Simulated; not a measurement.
What moves the field gradients of Sn2S3?

Cell of run 1: a COD entry, taken as it stands.

```cif
data_Sn2S3
_symmetry_space_group_name_H-M 'Pnma'
_symmetry_Int_Tables_number 62
_cell_length_a 8.8780
_cell_length_b 3.7510
_cell_length_c 14.0200
_cell_angle_alpha 90.000
_cell_angle_beta 90.000
_cell_angle_gamma 90.000
loop_
_atom_site_label
_atom_site_type_symbol
_atom_site_symmetry_multiplicity
_atom_site_Wyckoff_symbol
_atom_site_fract_x
_atom_site_fract_y
_atom_site_fract_z
Sn1 Sn 4 c 0.1649 0.2500 0.0520
Sn5 Sn 4 c 0.4851 0.7500 0.1694
S9 S 4 c 0.9805 0.7500 0.1064
S13 S 4 c 0.3388 0.7500 0.9952
S17 S 4 c 0.2863 0.2500 0.2125
```

One atom of each set is listed.

Relaxed positions (PBE, cell held):

Sn1 (0.1662, 0.2500, 0.0521)
Sn5 (0.4896, 0.7500, 0.1694)
S9 (0.9809, 0.7500, 0.1081)
S13 (0.3423, 0.7500, 0.9940)
S17 (0.2890, 0.2500, 0.2141)

All runs are DFT with the program (plane waves and PAW, scalar-relativistic unless spin–orbit coupling is named, Γ-centred meshes, Fermi–Dirac smearing where given) in this cell.

Run 1: PBE, gradients read without the response of the cores, atoms as given; 420 eV, 4×8×3 k-points, smearing 0.05 eV.
Run 2: PBE, gradients read without the response of the cores, atoms relaxed; 420 eV, 4×8×3 k-points, smearing 0.05 eV.
Run 3: r2SCAN, gradients read without the response of the cores, at the relaxed atoms; 500 eV, 4×8×3 k-points, smearing 0.05 eV.

| run | Sn1 V_zz (η) | Sn5 V_zz (η) | S9 V_zz (η) | S13 V_zz (η) | S17 V_zz (η) |
| --- | --- | --- | --- | --- | --- |
| 1 | -3.50 (0.63) | -11.96 (0.73) | -4.27 (0.34) | 5.39 (0.97) | 5.24 (0.23) |
| 2 | -2.71 (0.70) | -11.38 (0.76) | -3.74 (0.32) | -5.50 (0.91) | 5.22 (0.07) |
| 3 | ? | ? | ? | ? | ? |

V_zz in 10²¹ V/m².

Task: Estimate the row of run 3.

Result: Sn1: -2.70 (0.70); Sn5: -12.40 (0.72); S9: -3.90 (0.27); S13: -5.44 (0.95); S17: 5.19 (0.09). It lies nearest to run 1, from whose tensors on these sites it differs by 0.81 at most (largest principal value of the difference, on Sn1). Taken one at a time, the functional (r2SCAN with its higher cutoff) moves the tensors on these sites by up to 1.03 (largest principal value of the change, on Sn5), the positions of the atoms (as given or relaxed) by 0.83 (Sn5). On some sites the largest principal value moves to another axis from run to run, and the sign of V_zz can flip with it. On S13 η is near 1, so the change of sign is little more than a relabelling of axes.

Without spin–orbit coupling (the program notes it for Sn) the gradients can shift by some per cent, and by up to a factor of two, as the program warns. In runs 1, 3 the atoms aren't at the calculated equilibrium (largest force 0.29, 0.29 eV/Å).

Cost: 3 timed runs behind this (inputs of 20 atoms) took 2.2 to 8.1 min of wall time each, on one thread of Intel Xeon Platinum 8259CL (Skylake/Cascade Lake). Launch command: `dft run input.yaml --threads 1 --pin off --max-ram 3072MiB --backend cpu --events-out ev --progress --plain --runs-dir out`. The hosts were shared, and the program was a development build.
